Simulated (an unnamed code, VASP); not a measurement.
## Two plane-wave programs on VH2

```
V H
1.0
     0.00000    2.10506    2.10506
     2.10506    0.00000    2.10506
     2.10506    2.10506    0.00000
V H
1 2
Direct
  0.00000 0.00000 0.00000
  0.25000 0.25000 0.25000
  0.75000 0.75000 0.75000
```

Alike in both runs: task relaxation of cell and atoms; functional PBE; k mesh 16 × 16 × 16; occupations fermi-dirac, width 0.15 eV; no spin polarisation.

|  | VASP | unnamed code |
| --- | --- | --- |
| version | VASP 6.6.1 | unnamed code |
| potentials or method | VASP PAW PBE potentials, release 64 (V_sv, H) | scalar-relativistic, plane waves, PAW |
| plane-wave cutoff (eV) | 600 | 420 |
| valence electrons in the cell | 15 | 15 |

```tsv
	VASP	unnamed code	unnamed code less VASP
gap on the k mesh at the Fermi level, each at its own relaxed structure (eV)	none	none	-
relaxed volume (Å³/atom)	6.25	6.24	-0.005
relaxed cell length with the largest relative difference (Å)	2.981	2.981	-0.0009
```

A gap of «none» marks a metal or a gap that the smearing closes.

PBE usually gives volumes a little too large and moduli too small. Zero-point motion and thermal expansion aren't in these numbers.
